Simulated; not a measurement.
The system is NiO2.

```
CELL_PARAMETERS angstrom
2.91215 0.00000 0.00000
-1.45608 2.52200 0.00000
0.00000 0.00000 10.55527
ATOMIC_POSITIONS crystal
Ni 0.00000 0.00000 0.50000
Ni 0.00000 0.00000 0.00000
O 0.33333 0.66667 0.58908
O 0.33333 0.66667 0.91092
O 0.66667 0.33333 0.41092
O 0.66667 0.33333 0.08908
```

The cell comes from a database or a generator and needn't be the stable form of this composition.

Base run:

```yaml
Program: an electronic-structure code
Functional: PBE
Potentials_or_basis: built-in PAW
Cutoff: "420 eV (not typed: the program's choice for these potentials)"
k_mesh: 9 × 9 × 2
Occupations: fermi-dirac, width 0.05 eV
Spin: collinear spin, ferromagnetic start
Starting_moments: "[0.5, 0.5, 0.0, 0.0, 0.0, 0.0] μB"
Fixed_moment: 1 μB
```

Its results: pressure -8.0 GPa; site moments Ni +0.31; O +0.08 μB; largest force 0.607 eV/Å.

**Question.** The run is repeated on the same cell with these changes: fixed moment from 1 μB to 3 μB; moments at the start from [0.5, 0.5, 0.0, 0.0, 0.0, 0.0] to [1.5, 1.5, 0.0, 0.0, 0.0, 0.0]. What comes out?

**Answer.** Pressure -3.0 GPa; site moments Ni +0.82; O +0.29 μB; largest force 0.526 eV/Å.

Caveats: the total moment is fixed, so each spin has its own Fermi level; the thresholds are loose for stress.

Of two timed runs behind this (PBE single point; inputs of 6 atoms), the shorter took 5.3 s of wall time and the longer 6 s, on 2 threads of Intel Xeon Platinum 8488C (Sapphire Rapids). Launch command: `dft run input.yaml --threads 2 --pin off --max-ram 5632MiB --backend cpu --events-out ev --progress --plain --runs-dir out`. The hosts were shared with other jobs. The program was a development build.
